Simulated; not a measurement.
# MnGa$_{4}$: how the energy converges with the cutoff

MnGa$_{4}$, P1, a = 4.697 Å, b = 4.775 Å, c = 4.660 Å, α, β, γ = 109.8°, 108.3°, 109.6°. The program: PBE, PAW, cutoff varied, Γ-centred 8×8×8 mesh on 5 atoms, Gaussian smearing 0.10 eV; collinear spin, largest moment 0.6 μB. Single points at one geometry with displaced atoms, the cutoff alone changed; ΔE is the energy at zero smearing over the run at 600 eV. The runs up to 350 eV lie under the cutoff recommended for these PAW datasets.

```tsv
cutoff (eV)	ΔE (meV/atom)
200	8435.26
250	?
300	135.47
350	9.24
420	1.52
```

Assume ΔE falls exponentially with the cutoff, fit y = ln ΔE against x, the cutoff in eV, to the other rows, and predict the missing value.

y = 9.040, 4.909, 2.224, 0.419. Means x = 317.5, y = 4.1480; Σ(Δx)² = 25675, ΣΔxΔy = -1033; the slope is their ratio. y = 16.92 − 0.04023 x, a factor of ten per 57 eV. At 250 eV this gives ΔE = 955.75 meV/atom. The run gave 1330.99, a ratio of 0.72. Between neighbouring rows the decay runs from a factor of ten per 43 eV to one per 89 eV, so one exponential is only a rough guide. The fast fall gives way to a slow tail, so a fit to low cutoffs promises convergence too early.

Cost: 6 runs of about 11 core-minutes in all, on Intel Xeon 6975P-C (Granite Rapids) (shared hosts).